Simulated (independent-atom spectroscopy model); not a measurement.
Simulated characterisation of Ba₃SrTa₂O₉

Density 7.291 g/cm³ (from a cell in the Crystallography Open Database); formula mass 1010 g/mol; mass fractions Ba 41.0 %, Sr 8.7 %, Ta 36.0 %, O 14.3 %.

**X-ray optical constants.** With n = 1 − δ + iβ, δ and β are computed by summing Henke factors over the formula unit; they are rough near edges. The attenuation length counts photoabsorption alone, and no critical angle is given where β exceeds 0.3 δ.

```
hν (eV)          δ          β  attenuation length (μm)  critical angle (°)
     51  1.249e-01  9.192e-02                   0.0210                   –
  183.3  1.495e-02  5.634e-03                   0.0955                   –
    364  4.357e-03  2.214e-03                    0.122                   –
    415  3.520e-03  1.729e-03                    0.137                   –
    576  1.958e-03  1.104e-03                    0.155                   –
  676.8  1.527e-03  6.924e-04                    0.211                   –
 1486.7  4.411e-04  1.378e-04                    0.481                   –
 6403.8  2.954e-05  4.203e-06                     3.67               0.440
 6930.3  2.552e-05  3.183e-06                     4.47               0.409
12398.4  8.132e-06  7.118e-07                     11.2               0.231
```

The total electron density is 1.85 per Å³.

**X-ray fluorescence.** Calculated with the Sherman equation for a thick sample under monochromatic light: primary fluorescence only, ideal detector. Only a fixed set of main lines is modelled (Kα, Kβ; from Sc Lℓ, Lη, Lα, Lβ1-4,6,15, Lγ1-3; from Gd Mα and Mβ, which are rough), and Siegbahn partners within 80 eV are merged at their weighted mean. Lines under 1 keV or 0.3 % are left out.

Conditions: 59.54 keV photons, incidence 60°, take-off 40° from the surface.

```
energy (keV)  assignment  relative intensity  depth (μm)
       4.465    Ba Lα1,2                0.39         2.0
       8.140    Ta Lα1,2                0.46         4.4
       9.343      Ta Lβ1                0.43         6.2
      14.142    Sr Kα1,2                 1.7         9.5
      15.832    Sr Kβ1,3                0.35          13
      31.817      Ba Kα2                52.9          56
      32.194      Ba Kα1               100.0          57
      36.353    Ba Kβ1,3                37.1          72
      37.257      Ba Kβ2                 8.3          76
```

The depth is the 1/e sampling depth of each line in this geometry.

**Photon attenuation.** Computed as the mass-weighted sum of elemental attenuation coefficients from the Elam tables.

| hν (keV) | μ/ρ (cm²/g) | half-value layer (mm) | photo (%) | coherent (%) | incoherent (%) |
| --- | --- | --- | --- | --- | --- |
| 3.29 | 941.8 | 0.00101 | 99.3 | 0.7 | 0.0 |
| 5 | 332.9 | 0.00286 | 98.4 | 1.5 | 0.0 |
| 20 | 40.52 | 0.0235 | 96.4 | 3.4 | 0.2 |
| 40 | 14.65 | 0.0649 | 95.7 | 3.6 | 0.7 |
| 50 | 8.201 | 0.116 | 94.1 | 4.5 | 1.4 |
| 68.6 | 6.722 | 0.141 | 95.0 | 3.3 | 1.7 |
| 80 | 4.508 | 0.211 | 93.7 | 3.8 | 2.5 |
| 140.5 | 1.079 | 0.881 | 84.2 | 6.0 | 9.9 |
| 145 | 0.9994 | 0.951 | 83.3 | 6.1 | 10.6 |
| 356 | 0.1663 | 5.72 | 43.6 | 7.0 | 49.5 |

**Photoelectron survey.** Peak areas are calculated for a homogeneous solid (computed cross sections, dipole angular factors, TPP-2M paths, tabulated binding energies of the elements, no chemical shifts). The TPP-2M gap parameter is set to 0, which shortens the paths if the solid is an insulator. Listed are full shells bound by more than 14 eV, with kinetic energy above 150 eV and area above 1 % of the strongest (a doublet is listed only if both partners pass the cuts on binding and kinetic energy, and then whole if its stronger partner passes 1 %); Auger lines and the 2s levels of N, O and F are left out, and shallow levels are bands in real solids.

Conditions: photon energy 1486.7 eV, 54.7° between source and analyser.

Peaks as binding energy (eV) (assignment, relative intensity): 14.8 (Ba 5p3/2, 2.7), 17.0 (Ba 5p1/2, 1.4), 20.1 (Sr 4p3/2, 1.2), 21.6 (Sr 4p1/2, 0.60), 21.6 (Ta 4f7/2, 21.6), 23.5 (Ta 4f5/2, 17.0), 30.3 (Ba 5s, 1.4), 32.7 (Ta 5p3/2, 3.4), 42.2 (Ta 5p1/2, 1.6), 69.7 (Ta 5s, 1.6), 89.9 (Ba 4d5/2, 22.6), 92.6 (Ba 4d3/2, 15.7), 134.2 (Sr 3d5/2, 6.3), 136.0 (Sr 3d3/2, 4.3), 178.6 (Ba 4p3/2, 17.0), 192.0 (Ba 4p1/2, 8.3), 226.4 (Ta 4d5/2, 37.3), 237.9 (Ta 4d3/2, 25.7), 253.5 (Ba 4s, 6.7), 270.0 (Sr 3p3/2, 8.6), 280.3 (Sr 3p1/2, 4.4), 358.7 (Sr 3s, 3.5), 400.9 (Ta 4p3/2, 18.3), 463.4 (Ta 4p1/2, 7.2), 532.0 (O 1s, 43.0), 563.4 (Ta 4s, 5.8), 780.5 (Ba 3d5/2, 100.0), 795.7 (Ba 3d3/2, 68.1), 1063.0 (Ba 3p3/2, 33.1), 1137.0 (Ba 3p1/2, 13.4), 1293.0 (Ba 3s, 6.8).
